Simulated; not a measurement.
## Understanding LaSF from first principles

**The experiment.** The Crystallography Open Database holds a cell as deposited of tetragonal LaSF (space group P4/nmm), temperature not stated (2001): a, c = 4.040, 6.970 Å, 18.96 Å³/atom.

Method: HSE06, scalar-relativistic; no spin polarisation; PAW, 420 eV, 4×4×4 k-mesh, Gaussian smearing of 0.05 eV; PAW files: the program's generated set soft_2.

The chain of runs began from a cell as deposited in COD, expanded in volume.

The relaxed structure (symmetry read at 0.01 Å). It takes space group P4/nmm (No. 129, tetragonal). The conventional cell has a = 4.039 Å, b = 4.039 Å, c = 6.986 Å, α = 90.00°, β = 90.00°, γ = 90.00°. Around La (site symmetry 4mm) lie 4 F at 2.58 Å and 1 S at 2.93 Å. S (site symmetry 4mm) is surrounded by 5 La at 2.93 to 2.98 Å and 4 F at 3.17 Å. Around F (site symmetry -4m2) lie 4 La at 2.58 Å and 4 F at 2.86 Å. (Shells end 15 % past the nearest neighbour.)

Should it be a metal or an insulator?

Formal charges La³⁺, S²⁻, F⁻ balance and leave closed shells on every ion, so a band insulator is expected, and the gap is 2.37 eV.

What kind of gap is it?

It is direct, 2.37 eV. Within 0.6 eV of the edges the projected states are 85 % S 3p at the top of the valence band and 89 % La 5d at the bottom of the conduction band. Crossing the gap moves an electron from the anion's filled p shell to the metal's empty orbitals, as in polar semiconductors.

How stiff is it, in energy terms?

B0·V0 = 97.3 GPa × 19.00 Å³ = 11.54 eV/atom sets the scale: near the minimum ΔE ≈ ½ B0 V0 x², with x = V/V0 − 1, and a pressure of 1.0 GPa squeezes the volume by about 1 %. At the ends of the curve: x = −4.0 % predicts 9.2 meV/atom and the run gives 9.9; x = +4.0 % predicts 9.2 meV/atom and the run gives 8.6. Compression costs more and expansion less than the parabola says, since the crystal stiffens as it shrinks; B0′ measures that.

All results together:

```
Volume                                       : 19.00 Å³/atom
Band gap                                     : 2.37 eV
Smallest direct gap                          : 2.37 eV
f electrons (orthogonalised atomic orbitals) : La 0.18
Bulk modulus (Birch–Murnaghan)               : 97 GPa
Pressure derivative B0′                      : 4.4
```

**Comparison.** The computed cell (4.039, 6.986 Å, 19.00 Å³/atom) differs from the database's by +0.2 % in volume, about +0.1 % in length. Agreement this close is partly luck: the calculation is for a static lattice, the crystal has zero-point motion and thermal expansion, roughly 0.7 to 1.7 % in volume at 300 K (room temperature assumed) by Grüneisen's rule, γ·3k_BT/(B0·V0) with γ of 1 to 2.5.

For elements this heavy, spin–orbit coupling would shift levels and gaps; it isn't included here. Pressures of hybrids are less tightly converged.

Wall times with 6 atoms in the input, where recorded: HSE06 fixed-volume relaxation (4 runs), 87 s to 2.5 min each; HSE06 single point, 7.2 min. They ran on 4 threads of Arm Neoverse V1. Launch command: `dft run input.yaml --threads 4 --pin off --max-ram 8192MiB --backend cpu --events-out ev --progress --plain --runs-dir out`. This isn't a like-for-like benchmark. The hosts were shared, so the times are rough. The program was a development build.
